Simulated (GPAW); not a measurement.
# SnS (Cmcm) in GPAW: single point with PBE

Aim: the single point of SnS with PBE.

All numbers are computed with GPAW 26.7.0; they aren't measurements. Logs are shortened: lines on timing, memory, paths and dates and some standing lists are left out, and cuts for length are marked. The log counts tension as positive stress, the text compression.

## 1. The structure

The structure is orthorhombic, space group Cmcm (No. 63). The conventional cell has a = 4.148 Å, b = 11.480 Å, c = 4.177 Å, α = 90.00°, β = 90.00°, γ = 90.00°. Sn (site symmetry m2m) has 5 S at 2.63 to 2.96 Å as nearest neighbours. Around S (site symmetry m2m) lie 5 Sn at 2.63 to 2.96 Å.

Measurements of this composition are mostly on another form, of space group No. 62.

## 2. Single point, PBE

Input file run.py:

```python
from ase import Atoms
from ase.dft.bandgap import bandgap
from ase.io import write
from ase.units import GPa
from gpaw import GPAW, PW

atoms = Atoms(['Sn', 'Sn', 'S', 'S'],
              cell=[[2.074, -5.74, 0.0],
                    [2.074, 5.74, 0.0],
                    [0.0, 0.0, 4.177]],
              scaled_positions=[[0.12, 0.88, 0.75],
                                [0.88, 0.12, 0.25],
                                [0.349, 0.651, 0.75],
                                [0.651, 0.349, 0.25]],
              pbc=True)

calc = GPAW(mode=PW(450),
            xc='PBE',
            kpts={'size': (5, 5, 5), 'gamma': True},
            occupations={'name': 'fermi-dirac', 'width': 0.05},
            nbands=33,
            maxiter=120,
            txt='gpaw.txt')
atoms.calc = calc
energy = atoms.get_potential_energy()
forces = atoms.get_forces()
stress = atoms.get_stress()
calc.write('gs.gpw')
write('result.traj', atoms)
print(f'Energy: {energy:.6f} eV')
print('Forces (eV/A):')
print(forces.round(4))
print('Stress (GPa):', (stress / GPa).round(3))
print('Fermi level:', round(calc.get_fermi_level(), 4), 'eV')
print(f'Gap: {bandgap(calc)[0]:.4f} eV, direct: {bandgap(calc, direct=True)[0]:.4f} eV')
```

Potentials or basis: GPAW PAW data sets (gpaw-data 1.2.1), pw.

Started as:

```sh
> OMP_NUM_THREADS=1 python run.py
```

gpaw.txt:

```text
__  _  _
 | _ |_)|_||  |
 |__||  | ||/\| - 26.7.0

Input parameters:
  mode=PW(ecut=450.00000000000006),
  kpts=MonkhorstPack(size=(5, 5, 5), gamma=True),
  maxiter=120,
  nbands=33,
  occupations=Occupations(name='fermi-dirac', width=0.05),
  xc=XC(name='PBE')

Diagonalizing LCAO Hamiltonian
Converting LCAO to pw mode

             Sn
           S

         S
       Sn

Atoms  # Å, Bohr magnetons
|   | symbol |        x |         y |        z |    initial magnetic moments |
|---|--------|----------|-----------|----------|-----------------------------|
| 0 |     Sn | 2.074000 |  4.362400 | 3.132750 | ( 0.0000,  0.0000,  0.0000) |
| 1 |     Sn | 2.074000 | -4.362400 | 1.044250 | ( 0.0000,  0.0000,  0.0000) |
| 2 |      S | 2.074000 |  1.733480 | 3.132750 | ( 0.0000,  0.0000,  0.0000) |
| 3 |      S | 2.074000 | -1.733480 | 1.044250 | ( 0.0000,  0.0000,  0.0000) |

Unit cell  # Å
| periodic |        x |         y |        z |  lengths |     angles |
|----------|----------|-----------|----------|----------|------------|
|      yes | 2.074000 | -5.740000 | 0.000000 | 6.103202 |  90.000000 |
|      yes | 2.074000 |  5.740000 | 0.000000 | 6.103202 |  90.000000 |
|      yes | 0.000000 |  0.000000 | 4.177000 | 4.177000 | 140.267987 |

Number of symmetries: 4
Symmetry operations  # r_c * U_cc + t_c -> r_c
|   | kind |            matrix            |
|---|------|------------------------------|
| 0 |  E   |  1, 0, 0,  0, 1, 0,  0, 0, 1 |
| 1 |  C2  |  0, 1, 0,  1, 0, 0,  0, 0,-1 |
| 2 |  σ   |  0,-1, 0, -1, 0, 0,  0, 0, 1 |
| 3 |  i   | -1, 0, 0,  0,-1, 0,  0, 0,-1 |

BZ-sampling:
  Number of BZ points: 125
  Number of IBZ points: 39

  Monkhorst-Pack size: [5, 5, 5]
  Monkhorst-Pack shift: [0, 0, 0]

K-points  # in reciprocal-cell coordinates
|     |                                coordinates |     weight |
|-----|--------------------------------------------|------------|
|   0 | (  0.00000000,   0.00000000,   0.00000000) | 0.00800000 |
|   1 | (  0.00000000,   0.00000000,   0.20000000) | 0.01600000 |
|   2 | (  0.00000000,   0.00000000,   0.40000000) | 0.01600000 |
|   3 | (  0.20000000,  -0.20000000,  -0.40000000) | 0.01600000 |
|   4 | (  0.20000000,  -0.20000000,  -0.20000000) | 0.01600000 |
|   5 | (  0.20000000,  -0.20000000,   0.00000000) | 0.01600000 |
|   6 | (  0.20000000,  -0.20000000,   0.20000000) | 0.01600000 |
|   7 | (  0.20000000,  -0.20000000,   0.40000000) | 0.01600000 |
|   8 | (  0.20000000,   0.00000000,  -0.40000000) | 0.03200000 |
|   9 | (  0.20000000,   0.00000000,  -0.20000000) | 0.03200000 |
| ... |                                            |            |
|  38 | (  0.40000000,   0.40000000,   0.40000000) | 0.03200000 |

Plane wave coefficients: 2171
Cutoff: 450.00000000000006 eV

Spin-components: 1 (collinear spins)
Bands:           33
Projectors:      22
Spin-degeneracy: 2
Datatype:        complex128

Parallelization:
  kpt:    1
  domain: 1
  band:   1

Density:
  Valence electrons: 40.0
  Components: 1
  Grid points: [30 30 21]
  Charge: 0.0  # |e|

Potential:
  Grid points: [30 30 21]

species:
  Sn:
    name:    Tin
    Z:       50.0
    valence: 14
    core:    36
    charge:  0.0  # [|e|]
    compensation charges:
      type: gauss
      rc: 0.38  # [Å]
      lmax: 2
    cutoffs:
      filter: 2.23  # [Å]
      core: 2.35  # [Å]
    projectors
    | kind |    occ | energy [eV] | rcut [Å] |
    |------|--------|-------------|----------|
    |   5s |  2.000 |     -10.538 |    1.201 |
    |   5p |  2.000 |      -3.696 |    1.270 |
    |   4d | 10.000 |     -25.845 |    1.185 |
    |    s |        |      16.674 |    1.201 |
    |    p |        |      23.515 |    1.270 |
    |    d |        |       1.367 |    1.185 |

    Using partial waves for Sn as LCAO basis

  S:
    name:    Sulfur
    Z:       16.0
    valence: 6
    core:    10
    charge:  0.0  # [|e|]
    compensation charges:
      type: gauss
      rc: 0.24  # [Å]
      lmax: 2
    cutoffs:
      filter: 1.77  # [Å]
      core: 1.66  # [Å]
    projectors
    | kind |    occ | energy [eV] | rcut [Å] |
    |------|--------|-------------|----------|
    |   3s |  2.000 |     -17.254 |    0.974 |
    |   3p |  4.000 |      -7.008 |    0.979 |
    |    s |        |       9.957 |    0.974 |
    |    p |        |      20.203 |    0.979 |
    |    d |        |       0.000 |    0.900 |

    Using partial waves for S as LCAO basis

Reference energy: -357736.626409  # eV

eigensolver:
  PPCG
  Converge bands: occupied
  niter=2

density mixing:
  MSR1-Mixer
  Pratt-step length: 0.05
  Maximum mixing coefficient: 0.75
  Old densities: 10
  SVD Regularization: 0.005
  Good broyden scale: 1.0
  Trust region scale: 1.0
  Backstep threshold: 4.0
  History deletion threshold: 6.0
  Fourier metric: weight=20.0, sigma=0.015

occupation numbers:
  Fermi-Dirac:
    width: 0.0500  # eV

poisson solver:
  ecut: 3600.0000000000005  # eV

xc functional:
  name: PBE with 2 nearest neighbor stencil

convergence criteria:
- Maximum [total energy] change in last 3 cyles: 0.0005 eV / valence electron
- Maximum integral of absolute [dens]ity change: 0.0001 electrons / valence electron
- Maximum integral of absolute [eigenst]ate change: 4e-08 eV^2 / valence electron
maximum number of iterations: 120

SCF iterations
|iter     | |      energy | eigst |  dens |
|---------|-|-------------|-------|-------|
|iter:   1| |  -18.573062 | -0.08 |       |
|iter:   2| |  -18.416661 | -1.94 | -1.21 |
|iter:   3| |  -17.907760 | -1.84 | -1.26 |
|iter:   4| |  -17.907390 | -2.98 | -1.82 |
|iter:   5| |  -17.906456c| -3.73 | -2.20 |
|iter:   6| |  -17.906544c| -4.54 | -2.56 |
|iter:   7| |  -17.906569c| -5.93 | -3.33 |
|iter:   8| |  -17.906571c| -7.19 | -3.91 |
|iter:   9| |  -17.906571c| -7.61c| -4.63c|

Converged in 9 steps
Energy contributions relative to reference atoms: (reference = -357736.626409)

Energy contributions:
  Kinetic:          18.831669
  Coulomb:         -20.435059
  Zero:              0.139702
  External:          0.000000
  Xc:              -16.442880
  Entropy:          -0.000005
  Spinorbit:         0.000000
  ----------------------------
  Free energy:     -17.906573
  Extrapolated:    -17.906571

dipole moment: (0.000006, -0.000000, 0.000006)  # |e|*Ang

Fermi level: 5.974
Eigenvalues  # (at kpt = [0.000, 0.000, 0.000])
| band index |      eig [eV] | occ [0-2] |
|------------|---------------|-----------|
|          0 |       -15.729 |     2.000 |
|        ... |               |           |
|         12 |        -0.252 |     2.000 |
|         13 |         0.010 |     2.000 |
|         14 |         1.137 |     2.000 |
|         15 |         2.121 |     2.000 |
|         16 |         2.553 |     2.000 |
|         17 |         3.395 |     2.000 |
[... 8 lines left out ...]
|         26 |        11.321 |     0.000 |
|         27 |        11.929 |     0.000 |
|        ... |               |           |
|         32 |        15.516 |     0.000 |

Gap: 0.981 eV
Transition (v -> c):
  (s=0, k=33, n=19, [0.40, 0.20, 0.00]) -> (s=0, k=38, n=20, [0.40, 0.40, 0.40])
Direct/indirect transitions are different
Direct gap: 1.300 eV
Transition at: (s=0, k=13, n=19, [0.20, 0.20, 0.00])

Forces  # eV/Ang
|       x |        y |        z |
|---------|----------|----------|
| 0.00000 | -0.42759 |  0.00030 |  # Sn   0
| 0.00000 |  0.42759 | -0.00030 |  # Sn   1
| 0.00000 |  0.05561 |  0.00011 |  # S    2
| 0.00000 | -0.05561 | -0.00011 |  # S    3

Stress tensor  # eV/Ang^3
|        x |         y |         z |
|----------|-----------|-----------|
| 0.018573 |  0.000000 |  0.000000 |
| 0.000000 |  0.009937 | -0.000000 |
| 0.000000 | -0.000000 |  0.019048 |

# Writing to gs.gpw (mode='')
```

Wall time 1.7 min (1 thread of Intel Xeon at 2.50GHz (Skylake/Cascade Lake), shared host); peak memory 0.21 GiB.

Results:

```
Free energy            : -17.9066 eV
Pressure               : -2.5 GPa
Largest force          : 0.428 eV/Å
Band gap on the k mesh : 0.98 eV, indirect (least direct gap 1.30 eV)
```

Forces on the atoms (eV/Å):
```
Sn   0.000 -0.428  0.000
Sn   0.000  0.428  0.000
S    0.000  0.056  0.000
S    0.000 -0.056  0.000
```

Stress tensor (GPa, compression positive):
```
-2.98  0.00  0.00
 0.00 -1.59  0.00
 0.00  0.00 -3.05
```

Levels at points of the mesh, in eV from the valence-band top:
```tsv
k point	band 18	band 19	band 20	band 21	band 22	band 23
(0.00, 0.00, 0.00)	-2.10	-1.63	-0.46	3.94	3.98	4.16
```

Caveat: the cutoff is short for stress and forces, so pressures can be off by a GPa or more; spin-orbit coupling is left out, which moves the levels of the heavy elements; an odd mesh through Γ misses points on the zone boundary, where band edges often lie; the cell was measured hot, at 905 K; the program warned that so skewed a cell can give wrong results.
